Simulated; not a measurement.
The following input was run with an electronic-structure code.

```yaml
crystal:
  lattice:
    - [-3.3221551052, 3.3221551052, 2.706411884]
    - [3.3221551052, -3.3221551052, 2.706411884]
    - [3.3221551052, 3.3221551052, -2.706411884]
  atoms:
    - { symbol: Mn, position: [0.75, 0.75, 0.0], spin: 2.73 }
    - { symbol: Mn, position: [0.25, 0.25, 0.0], spin: 2.73 }
    - { symbol: Sn, position: [0.164970354, 0.664970354, 0.8299407079] }
    - { symbol: Sn, position: [0.664970354, 0.835029646, 0.5] }
    - { symbol: Sn, position: [0.835029646, 0.335029646, 0.1700592921] }
    - { symbol: Sn, position: [0.335029646, 0.164970354, 0.5] }
basis:
  ecutwfc: 420
kpoints:
  mp_grid: { grid: [8, 8, 8] }
hamiltonian:
  xc: pbe
  dispersion: d3bj
scf:
  occupations: { method: gaussian, width: 0.1 }
output:
  forces: true
  stress: true
  eigenvalues: true
  populations: true
magnetization:
  spin_polarized: true
relax:
  adjacent_minimum: "off"
  f_tol: 0.005
  max_steps: 50
  cell: { stress_tol: 0.05 }
```

Command:
```bash
dft run input.yaml --threads 1 --pin off --max-ram 2560MiB --backend cpu --events-out ev --progress --plain --runs-dir out
```

Theory: DFT PBE+D3(BJ), scalar-relativistic, plane waves, PAW.

Part of what the program printed, abridged (final results; tables in files aren't shown):

```
SCF 6 converged in 10 iterations: F = -31896.859352 eV  dr2 = 4.70e-11
SCF converged after 10 iterations
Magnetization: 4.1879 μB (45.0939 up, 40.9061 down)
Absolute magnetization: 5.3208 μB (∫|ρ↑−ρ↓|, with the PAW one-centre terms)
Spin contamination: 0.3123 ħ² per cell (⟨S²⟩ above its minimum at these occupations)
Per-site moments (μB) at R_I (Å): [(2.28450348, 1.10040607), (2.28450348, 1.10040607), (-0.06716119, 1.14886509), (-0.06716119, 1.14886509), (-0.06716119, 1.14886509), (-0.06716119, 1.14886509)]
Free energy (F): -31896.859352 eV
Harris-Foulkes:  -31896.859352 eV  (|F-HF|=4.37e-11)
Internal energy: -31896.844734 eV  (E = F + TS)
E sigma→0 (E₀):  -31896.852043 eV
Entropy (-TS):   -0.014618 eV (-2.436 meV/atom)
Fermi energy:    14.661091 eV
--- Per-component energies (eV) ---
  E_band       = -592.277404
  E_kinetic    = 1369.152378
  E_local      = -6961.713098  (includes V_loc(G=0)·N_el)
  E_nonlocal   = 360.469727
  E_hartree    = 3678.418336
  E_xc         = -1759.976127
  E_vxc        = -679.274365  (∫ρ·V_xc dr)
  E_paw        = -19157.032273  (= ΣΔE_a)
  E_vpaw       = -2037.748150  (= ΣTr[D̂ρ^β])
  E_aug_tail   = -0.000021  (compensation charges beyond the density's cutoff)
  E_ewald      = -9423.633031
  E_disp       = -2.530625  (pairwise vdW)
  E_smearing   = -0.014618  (= −TS)
--- Forces (eV/Å), atoms counted from 1 ---
  atom   1  Mn     0.00000000     0.00000000     0.00000000
  atom   2  Mn     0.00000000     0.00000000     0.00000000
  atom   3  Sn     0.00016738     0.00016738     0.00000000
  atom   4  Sn    -0.00016738     0.00016738     0.00000000
  atom   5  Sn    -0.00016738    -0.00016738     0.00000000
  atom   6  Sn     0.00016738    -0.00016738     0.00000000
--- Stress (GPa, compression-positive) ---
        0.008048       0.000000       0.000000
        0.000000       0.008048       0.000000
        0.000000       0.000000      -0.005632
  P = ⅓ Tr σ = 0.0035 GPa (0.035 kbar)
--- Band table (eV; the first three rows and the last of 118) ---
  k-point 0 ↑: bands = ["-65.3927", "-65.3723", "-34.2193", "-34.2193", "-34.1994", "-34.1994", "-34.1403", "-33.9495", "-6.8408", "-6.8260", "-6.8109", "-6.8109", "-6.8093", "-6.7998", "-6.7944", "-6.7944", "-6.7544", "-6.7217", "-6.6935", "-6.6655", "-6.6655", "-6.6631", "-6.6631", "-6.6625", "-6.6415", "-6.5954", "-6.5867", "-6.5867", "2.8627", "8.0852", "9.3147", "9.3147", "10.9918", "10.9918", "11.5179", "11.7311", "11.9904", "12.1434", "12.3657", "12.3657", "12.9533", "13.0062", "13.1910", "13.6013", "13.7852", "13.7852", "14.8562", "14.9030", "14.9030", "15.1523", "18.1385", "19.0436", "19.0436", "19.5139", "20.0347"]
  k-point 1 ↑: bands = ["-65.3927", "-65.3723", "-34.2194", "-34.2193", "-34.1994", "-34.1994", "-34.1403", "-33.9495", "-6.8513", "-6.8396", "-6.8228", "-6.8215", "-6.8109", "-6.7914", "-6.7872", "-6.7712", "-6.7401", "-6.7167", "-6.6940", "-6.6826", "-6.6682", "-6.6661", "-6.6636", "-6.6464", "-6.6353", "-6.6075", "-6.5882", "-6.5797", "2.9783", "7.7547", "9.0645", "9.3534", "10.6266", "11.0343", "11.7076", "11.9466", "11.9566", "12.0405", "12.1829", "12.5435", "12.6452", "13.2576", "13.2732", "13.7703", "13.7762", "14.0857", "14.8376", "15.1770", "15.3166", "15.4754", "17.9450", "18.1685", "18.2308", "20.7012", "21.1501"]
  k-point 2 ↑: bands = ["-65.3927", "-65.3723", "-34.2196", "-34.2193", "-34.1994", "-34.1994", "-34.1404", "-33.9495", "-6.8739", "-6.8680", "-6.8259", "-6.8153", "-6.8041", "-6.7880", "-6.7858", "-6.7429", "-6.7384", "-6.7054", "-6.6906", "-6.6905", "-6.6782", "-6.6629", "-6.6595", "-6.6341", "-6.6240", "-6.6234", "-6.5920", "-6.5777", "3.3229", "6.8353", "8.7440", "9.4557", "10.6244", "11.1389", "11.3232", "11.3992", "12.1124", "12.1716", "12.3120", "12.6098", "12.7098", "13.2742", "13.2854", "13.7390", "13.7812", "14.9055", "15.1535", "15.8422", "16.0550", "16.3311", "17.2566", "17.6382", "18.5670", "21.3083", "21.5168"]
  k-point 58 ↓: bands = ["-62.9192", "-62.8968", "-31.7788", "-31.7712", "-31.7712", "-31.7486", "-31.7486", "-31.5652", "-6.9313", "-6.9030", "-6.8921", "-6.8556", "-6.7875", "-6.7875", "-6.7686", "-6.7686", "-6.7418", "-6.7418", "-6.7277", "-6.7221", "-6.6688", "-6.6593", "-6.6410", "-6.6410", "-6.6374", "-6.6374", "-6.6345", "-6.6297", "6.0201", "6.0201", "6.2535", "7.8847", "8.6607", "9.1479", "12.5810", "12.5810", "13.2465", "13.7279", "14.1764", "14.6781", "15.2099", "15.4683", "16.1422", "16.1422", "16.4142", "16.7062", "17.3501", "17.3501", "18.0977", "18.3837", "18.3837", "19.8632", "19.8632", "20.8224", "21.1271"]
--- Relaxed structure (5 steps of the walk, 5 accepted, 1 SCFs on fresh bases) ---
  F+E_penalty+E_count = -31896.85935193 eV   max|allowed force component| = 1.674e-4 eV/Å   (the final SCF, on the basis selected at the relaxed cell)
  cell:  # Å, volume = 114.0734 Å³
    - [-3.26962294, 3.26962294, 2.66765109]
    - [3.26962294, -3.26962294, 2.66765109]
    - [3.26962294, 3.26962294, -2.66765109]
  atoms:
    - { symbol: Mn, position: [0.74999999, 0.74999999, 0.0] }
    - { symbol: Mn, position: [0.24999999, 0.24999999, 0.0] }
    - { symbol: Sn, position: [0.16399347, 0.66399347, 0.82798695] }
    - { symbol: Sn, position: [0.66399347, 0.83600652, 0.49999999] }
    - { symbol: Sn, position: [0.83600652, 0.33600652, 0.17201304] }
    - { symbol: Sn, position: [0.33600652, 0.16399347, 0.5] }
--- Löwdin populations: 6 sites ---
  site symbol q [e]    m [muB]
     0     Mn     14.5795     2.4216
     1     Mn     14.5795     2.4216
     2     Sn     14.1129    -0.1620
     3     Sn     14.1129    -0.1620
     4     Sn     14.1129    -0.1620
     5     Sn     14.1129    -0.1620
  spilling = 0.004528 (of n_electrons = 86.000000)
```

The relaxation met its thresholds.

The run took 6.1 min on 1 thread of Arm Neoverse V1 (shared host), peak memory 0.83 GiB.

Only parallel moments were tried here.